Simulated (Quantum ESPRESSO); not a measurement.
## CuTe under changes of volume

One of the cells (22.451 Å³/atom); the others are scaled copies at fixed shape and fractional positions:

```
Te Cu
1.0
     3.15500    0.00000    0.00000
     0.00000    4.09200    0.00000
     0.00000    0.00000    6.95600
Te Cu
2 2
Direct
  0.50000 0.50000 0.77870
  0.00000 0.00000 0.22130
  0.50000 0.00000 0.54730
  0.00000 0.50000 0.45270
```

```yaml
Program: Quantum ESPRESSO 7.5
Functional: PBEsol
Potentials_or_basis: GBRV 1.5 PBEsol
Cutoff: 762 eV
Density_cutoff: 6095 eV
k_mesh: 8 × 7 × 4
Occupations: fermi-dirac, width 0.05 eV
Spin: no spin polarisation
```

```csv
volume (Å³/atom),energy over the lowest point (meV/atom),pressure (GPa),largest force (eV/Å)
21.104,5.71,2.7,0.493
21.553,0.37,0.8,0.262
22.002,0.00,-0.8,0.140
22.451,4.03,-2.3,0.141
22.900,?,?,?
23.349,23.31,-4.8,0.479
23.798,37.70,-5.8,0.626
```

**Question.** What does the run at 22.900 Å³/atom give?

**Answer.** Energy over the lowest point 11.95 meV/atom; pressure -3.6 GPa; largest force 0.318 eV/Å.

Worked out: A Birch-Murnaghan fit of order 3 (a polynomial in V^(-2/3)) to the other rows has its minimum at 21.81 Å³/atom with B0 = V·E''(V) = 80 GPa and B' = 5.0 at fixed shape and positions, which overstates the stiffness. It gives 11.95 meV/atom at 22.900 Å³/atom, against the run's 11.95, and -dE/dV = -3.5 GPa, against -3.6.

Energies are extrapolated to zero smearing.

Caveats: this functional lacks dispersion, which binds the layers, so the pressure and a relaxed spacing across them are unreliable.

Timing: 7 timed runs behind this (PBEsol single point; inputs of 4 atoms) took 1.9 to 2.2 min of wall time each (median 2 min), on 2 MPI ranks of Arm Neoverse V1. Launch command: `OMP_NUM_THREADS=1 mpirun -n 2 pw.x -nk 2 -in pw.in > pw.out`. The hosts were shared with other jobs.
